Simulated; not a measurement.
Runs of the program on NiO. The structure is cubic, space group Fm-3m (No. 225). Conventional cell: a = 4.172 Å, b = 4.172 Å, c = 4.172 Å, α = 90.00°, β = 90.00°, γ = 90.00°. Ni (site symmetry m-3m) has 6 O at 2.09 Å as nearest neighbours. Around O (site symmetry m-3m) lie 6 Ni at 2.09 Å.

```tsv
level	potentials or basis	cutoff (eV)	basis error allowed	pressure (GPa)	moment (μB)
LDA	all-electron LAPW, scalar-relativistic	378	0.001 eV/atom	-19.8	0.30
r2SCAN	all-electron LAPW, scalar-relativistic	378	0.001 eV/atom	(a)	2.00
PBEsol	all-electron LAPW, inner shells corrected to Dirac's equation	378	0.001 eV/atom	-6.8	1.48
PBEsol	all-electron LAPW, scalar-relativistic	378	0.001 eV/atom	-6.8	1.48
PBEsol	all-electron PAW datasets made for the crystal	420	-	-6.8	1.48
```

Alike in all rows: task band structure; spin collinear, ferromagnetic start; cell as given; k mesh 11 × 11 × 11; smearing fermi-dirac 0.05 eV.

Q: Estimate the missing entries.

A: (a) 2.5.

Caveats: a cell with one magnetic atom can't hold antiferromagnetic order, which such compounds often take (some runs).

Not every run made on this cell is shown here.

Run times: 5 timed runs behind this (inputs of 2 atoms) took 13 to 56 s of wall time each (median 17 s), on 2 threads of Arm Neoverse V2 or Intel Xeon Platinum 8488C (Sapphire Rapids). The hosts were shared, and the program was a development build.
